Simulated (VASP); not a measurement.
# Stacking-fault energies: face-centred cubic elements

PBE, tilted supercell, VASP 6.6.1. Slip plane: (111); Slip vector: 1/6<112>. Cutoff, mesh and other numerical settings are chosen for each system.

| System | Stable fault (mJ/m²) | Highest of the places run (mJ/m²) |
|---|---|---|
| Li | 7 | 24 |
| Al | 147 | 188 |
| Sc | -141 | 76 |
| Cu | 49 | 164 |
| Sr | 7 | 33 |
| Pd | 115 | 199 |
| Ag | 37 | 112 |
| Ba | 3 | 29 |
| Ir | 385 | 683 |
| Pt | 306 | 306 |
| Au | 37 | 86 |

Over these 11 rows, highest of the places run rises as stable fault rises (rank correlation 0.90).

Limits: the atoms relax along the third lattice vector alone, which leans a little with the slip; the slip tilts the cell and so moves its k mesh: in metals the stable fault's energy is sure to about 30 mJ/m² alone, so a small one isn't resolved.

## Input for Cu

INCAR.step1:
```
PREC = Accurate
ENCUT = 450
EDIFF = 1E-7
ISMEAR = 1
SIGMA = 0.15
ALGO = Normal
LREAL = F
LASPH = T
NELM = 100
LWAVE = F
LCHARG = F
IBRION = 2
NSW = 30
ISIF = 3
EDIFFG = -0.005
KPAR = 4
```

INCAR.step2:
```
PREC = Accurate
ENCUT = 480
EDIFF = 1E-6
ISMEAR = 1
SIGMA = 0.15
ALGO = Normal
LREAL = F
LASPH = T
NELM = 100
LWAVE = F
LCHARG = F
KPAR = 4
NCORE = 1
```

INCAR.step3, as INCAR.step2 but for:
```
+ IBRION = 2
+ NSW = 20
+ EDIFFG = -0.02
```

KPOINTS.step1:
```
k-points
0
Gamma
  16 16 16
```

KPOINTS.step2:
```
Automatic mesh
0
Gamma
  18 18 4
  0 0 0
```

POSCAR.step1:
```
Cu
1.0
    0.0000000000      1.8075000000      1.8075000000
    1.8075000000      0.0000000000      1.8075000000
    1.8075000000      1.8075000000      0.0000000000
Cu
1
Direct
    0.0000000000      0.0000000000      0.0000000000
```

POSCAR.step2:
```
Cu
1.0
    1.8146250340     -1.8146250340      0.0000000000
    0.0000000000      1.8146250340     -1.8146250340
    7.2585001360      7.2585001360      7.2585001360
Cu
6
Direct
    0.3333333330      0.6666666670      0.0833316670
    0.6666666670      0.3333333330      0.2499983330
    0.0000000000      0.0000000000      0.4166650000
    0.3333333330      0.6666666670      0.5833316670
    0.6666666670      0.3333333330      0.7499983330
    0.0000000000      0.0000000000      0.9166650000
```

POSCAR.step3:
```
Cu
1.0
    1.8146250340     -1.8146250340      0.0000000000
    0.0000000000      1.8146250340     -1.8146250340
    6.9560626303      7.4097188888      7.4097188888
Cu
6
Selective dynamics
Direct
    0.3472219440      0.6736109720      0.0833316670  F F T
    0.7083330560      0.3541665280      0.2499983330  F F T
    0.0694441670      0.0347220830      0.4166650000  F F T
    0.4305552780      0.7152776390      0.5833316670  F F T
    0.7916663890      0.3958331940      0.7499983330  F F T
    0.1527775000      0.0763887500      0.9166650000  F F T
```

POSCAR.step4:
```
Cu
1.0
    1.8146250340     -1.8146250340      0.0000000000
    0.0000000000      1.8146250340     -1.8146250340
    6.6536251246      7.5609376416      7.5609376416
Cu
6
Selective dynamics
Direct
    0.3611105560      0.6805552780      0.0833316670  F F T
    0.7499994440      0.3749997220      0.2499983330  F F T
    0.1388883330      0.0694441670      0.4166650000  F F T
    0.5277772220      0.7638886110      0.5833316670  F F T
    0.9166661110      0.4583330560      0.7499983330  F F T
    0.3055550000      0.1527775000      0.9166650000  F F T
```

POSCAR.step5:
```
Cu
1.0
    1.8146250340     -1.8146250340      0.0000000000
    0.0000000000      1.8146250340     -1.8146250340
    6.3511876190      7.7121563945      7.7121563945
Cu
6
Selective dynamics
Direct
    0.3749991670      0.6874995830      0.0833316670  F F T
    0.7916658330      0.3958329170      0.2499983330  F F T
    0.2083325000      0.1041662500      0.4166650000  F F T
    0.6249991670      0.8124995830      0.5833316670  F F T
    0.0416658330      0.5208329170      0.7499983330  F F T
    0.4583325000      0.2291662500      0.9166650000  F F T
```

POSCAR.step6:
```
Cu
1.0
    1.8146250340     -1.8146250340      0.0000000000
    0.0000000000      1.8146250340     -1.8146250340
    6.0487501133      7.8633751473      7.8633751473
Cu
6
Selective dynamics
Direct
    0.3888877780      0.6944438890      0.0833316670  F F T
    0.8333322220      0.4166661110      0.2499983330  F F T
    0.2777766670      0.1388883330      0.4166650000  F F T
    0.7222211110      0.8611105560      0.5833316670  F F T
    0.1666655560      0.5833327780      0.7499983330  F F T
    0.6111100000      0.3055550000      0.9166650000  F F T
```

Commands (each step's output is kept before the next begins):
```
cat potpaw_PBE.64/Cu/POTCAR > POTCAR
cp INCAR.step1 INCAR
cp KPOINTS.step1 KPOINTS
cp POSCAR.step1 POSCAR
mpirun -np 4 vasp_std > vasp.out
rm WAVECAR CHG
cp INCAR.step2 INCAR
cp KPOINTS.step2 KPOINTS
cp POSCAR.step2 POSCAR
mpirun -np 4 vasp_std > vasp.out
rm WAVECAR CHG
cp INCAR.step3 INCAR
cp POSCAR.step3 POSCAR
mpirun -np 4 vasp_std > vasp.out
rm WAVECAR CHG
cp POSCAR.step4 POSCAR
mpirun -np 4 vasp_std > vasp.out
rm WAVECAR CHG
cp POSCAR.step5 POSCAR
mpirun -np 4 vasp_std > vasp.out
rm WAVECAR CHG
cp POSCAR.step6 POSCAR
mpirun -np 4 vasp_std > vasp.out
```

Timing: 11 timed runs behind this (inputs of 6 to 12 atoms) took 18 min to 2.9 h of wall time each (median 33 min), on 4 to 8 MPI ranks of various AMD EPYC and Intel Xeon processors. The hosts were shared with other jobs, which can slow a run.
